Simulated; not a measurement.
Point defect: N interstitial in AlGaN$_{2}$

Level of theory: DFT PBE, scalar-relativistic, plane waves, PAW. Settings: 420 eV cutoff, 2×2×2 k-mesh, shifted by half a step, Gaussian smearing of 0.01 eV, collinear spin in charge 0, -2 alone.

Host crystal, relaxed:

```cif
data_structure
_symmetry_space_group_name_H-M 'P 1'
_symmetry_Int_Tables_number 1
_cell_length_a 3.1683
_cell_length_b 3.1683
_cell_length_c 4.4631
_cell_angle_alpha 90.000
_cell_angle_beta 90.000
_cell_angle_gamma 90.000
_cell_volume 44.80
loop_
_atom_site_label
_atom_site_type_symbol
_atom_site_fract_x
_atom_site_fract_y
_atom_site_fract_z
_atom_site_occupancy
Al1 Al 0.50000 0.50000 0.50000 1
Ga1 Ga 0.00000 0.00000 0.00000 1
N1 N 0.50000 0.00000 0.73827 1
N2 N 0.00000 0.50000 0.26173 1
```

Supercell of 32 atoms, rows in host cell vectors: 0 -2 1; 0 2 1; -2 0 -1. Atoms relax at the host's cell from a start displaced at random by 0.06 Å near the defect, so other minima may exist. The cell is small, so energies carry finite-size errors of tenths of an eV. The host's Kohn–Sham gap is 2.65 eV. Atoms are taken from and returned to the elements' standard states. Charged cells are corrected for image charges with the computed static dielectric tensor (mean 9.6) and aligned with the host's potential at far atoms (alignment terms reach 0.68 eV; the program doubts the alignment in some charges, where it is up to 0.68 eV). No band-filling term is added, and the Fermi level counts from the host's valence band top.

Starting moments were lost in some runs.

Defect: N interstitial at (0.000, 0.500, 0.750) of the host cell.

(1) What is the formation energy of the neutral defect?

(2) Does the neutral defect carry a moment, and how do its surroundings relax?

(3) Charges 0, -1, -2 were computed. Which is stable where in the gap?

Results:

(1) 7.42 eV.

(2) It changes the cell's moment by 3.00 μB. The nearest neighbours before are 2 Al at 1.94 Å, 2 Ga at 1.94 Å, 1 N at 2.18 Å, 4 N at 2.24 Å, 1 N at 2.28 Å; after relaxation the atoms near the site are 2 Al at 1.94 Å, 2 Ga at 1.97 Å, 1 N at 2.33 Å, 4 N at 2.36 Å, 1 N at 2.38 Å; the largest move is 0.13 Å.

(3) Among the charges computed the stable one is -1 at the valence band top and stays so across the gap. In charge -2 the extra carrier would gain by moving to a band edge of the host, so it isn't bound in the gap. In charge -2 the cell has partly filled bands: a level of the defect may be part filled, the carrier may sit in the host's bands, or levels may cross between the k points, so transitions that involve it are doubtful. Other sites of the defect weren't tried. Levels between neighbouring charges: (0/-1) -0.67 eV, (-1/-2) 4.32 eV.

Cost: 7 of the runs behind this took 1.9 s to 2.2 min of wall time each (median 28 s), on 1 to 4 threads of Arm Neoverse N1 or Intel Xeon Platinum 8488C (Sapphire Rapids), where recorded. For example: PBE single point (32 atoms), 12 s on 4 threads; PBE relaxation (3 runs, 33 atoms), 64 s to 2.2 min each on 4 threads. Launch command of the longest: `dft run input.yaml --threads 4 --pin off --max-ram 10240MiB --backend cpu --events-out ev --progress --plain --runs-dir out`. This isn't a like-for-like benchmark. Some machines were shared with other jobs. The program was a development build.
